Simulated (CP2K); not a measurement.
Runs of CP2K 2026.2 on BiO. It takes space group R3m (No. 160, trigonal). Conventional cell: a = 4.000 Å, b = 4.000 Å, c = 9.367 Å, α = 90.00°, β = 90.00°, γ = 120.00°. Bi (site symmetry 3m) has 4 O at 2.41 to 2.44 Å as nearest neighbours. Around O (site symmetry 3m) lie 4 Bi at 2.41 to 2.44 Å. The cell comes from a database or a generator and needn't be the stable form of this composition.

```csv
task,level,potentials or basis,cell,EPS_DEFAULT,NGRIDS,CUTOFF of the grids,points a segment of the path (NPOINTS),bands added on the path,gap on the mesh (eV),pressure (GPa),largest force (eV/Å)
single point,PBEsol,"POTENTIAL_UZH Bi GTH-PBE-q5, O GTH-PBE-q6; TZVP-MOLOPT-PBE-GTH basis","atoms moved at random, drawn with an rms of 0.05 Å",1.0E-10,5,600 Ry,-,-,none,0.2,0.05
band structure,LDA,"GTH_POTENTIALS Bi GTH-PADE-q5, O GTH-PADE-q6; TZVP-MOLOPT-PBE-GTH basis",as given,1.0E-9,5,600 Ry,8,4,none,(a),0.05
band structure,PBE,"POTENTIAL_UZH Bi GTH-PBE-q5, O GTH-PBE-q6; TZVP-MOLOPT-PBE-GTH basis",as given,1.0E-10,4,600 Ry,6,6,none,1.9,0.02
band structure,r2SCAN,"POTENTIAL_UZH Bi GTH-SCAN-q5, O GTH-SCAN-q6; TZVP-MOLOPT-SCAN-GTH basis",as given,1.0E-9,4,850 Ry,10,2,none,-2.6,0.02
single point,PBEsol,"POTENTIAL_UZH Bi GTH-PBE-q5, O GTH-PBE-q6; TZVP-MOLOPT-PBE-GTH basis",as given,1.0E-10,4,600 Ry,-,-,none,0.2,0.06
band structure,PBEsol,"POTENTIAL_UZH Bi GTH-PBE-q5, O GTH-PBE-q6; TZVP-MOLOPT-PBE-GTH basis",as given,1.0E-9,5,600 Ry,8,2,none,0.2,0.06
```

Alike in all rows: no spin polarisation; k mesh 8 × 8 × 8; smearing fermi-dirac 0.05 eV.

Estimate the missing entries.

(a) -3.3.

Caveats: spin-orbit coupling is left out, which moves the levels of the heavy elements; the basis of atomic orbitals isn't converged, which shifts pressures, moduli and gaps; an odd number of electrons without spin polarisation forces a metal; a magnetic or distorted state may lie lower; the potentials were made for another functional, which shifts forces and pressure (some runs).

A k mesh can miss the band edges, and the runs leave out spin-orbit coupling on Bi.

A gap of «none» marks a metal or a gap under the smearing width.

Wall times with 2 atoms in the input: PBEsol band structure, 26 s; LDA band structure, 27 s; PBE band structure, 36 s; PBEsol single point (2 runs), 36 to 42 s each; r2SCAN band structure, 2.4 min. They ran on one thread of Arm Neoverse V2. Launch command of the longest: `OMP_NUM_THREADS=1 cp2k.psmp -i bio_bands.inp -o bio_bands.out`. The times give a sense of scale, and aren't a controlled comparison. The hosts were shared, so the times are rough.
